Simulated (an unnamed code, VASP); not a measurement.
# Two plane-wave programs on HfB12

```
Hf B
1.0
     0.00000    3.68508    3.68508
     3.68508    0.00000    3.68508
     3.68508    3.68508    0.00000
Hf B
1 12
Cartesian
  0.0000 0.0000 0.0000
  4.9364 3.6851 4.9364
  3.6851 4.9364 4.9364
  3.6851 2.4337 4.9364
  4.9364 3.6851 2.4337
  2.4337 3.6851 4.9364
  4.9364 4.9364 3.6851
  4.9364 2.4337 3.6851
  3.6851 4.9364 2.4337
  2.4337 2.4337 3.6851
  2.4337 4.9364 3.6851
  3.6851 2.4337 2.4337
  2.4337 3.6851 2.4337
```

The cell comes from a database or a generator and needn't be the stable form of this composition.

Alike in both runs: task electric field gradients; functional PBE; k mesh 8 × 8 × 8; occupations fermi-dirac, width 0.05 eV; no spin polarisation.

|  | VASP | unnamed code |
| --- | --- | --- |
| version | VASP 6.6.1 | unnamed code |
| potentials or method | VASP PAW PBE potentials, release 64 (Hf_pv, B) | plane-wave PAW, scalar-relativistic |
| plane-wave cutoff (eV) | 520 | 420 |
| valence electrons in the cell | 46 | 62 |

|  | VASP | unnamed code | unnamed code less VASP |
| --- | --- | --- | --- |
| pressure (GPa) | 1.1 | 1.5 | +0.37 |
| rms of the force components (eV/Å) | 0.023 | 0.027 | +0.0040 |
| Vzz of the field gradient on the site that differs most (V/Å²) | 13.3 | 11.4 | -1.94 |

Atom by atom the forces differ by 0.004 eV/Å (rms over components). With one functional, cell and mesh, what is left measures potentials, basis and numerics. The two sets of potentials don't hold the same shells in valence. The unnamed code warned: «gradients_without_spin_orbit».

Spin-orbit coupling is left out, which matters for the levels of Hf.

Cost of the runs:

|  | VASP | unnamed code |
| --- | --- | --- |
| wall time | not given | 11 s |
| run on | 1 core | 1 thread |
| processor | Intel Xeon Platinum 8375C (Ice Lake) | Arm Neoverse V1 |
| launch command | `mpirun -np 1 vasp_std > vasp.out` | `dft run input.yaml --threads 1 --pin off --max-ram 2560MiB --backend cpu --events-out ev --progress --plain --runs-dir out` |

Each run was timed once on a shared host, so it is rough. A run may also have computed things that aren't shown. The unnamed code was a development build. These times show the scale of the cost.
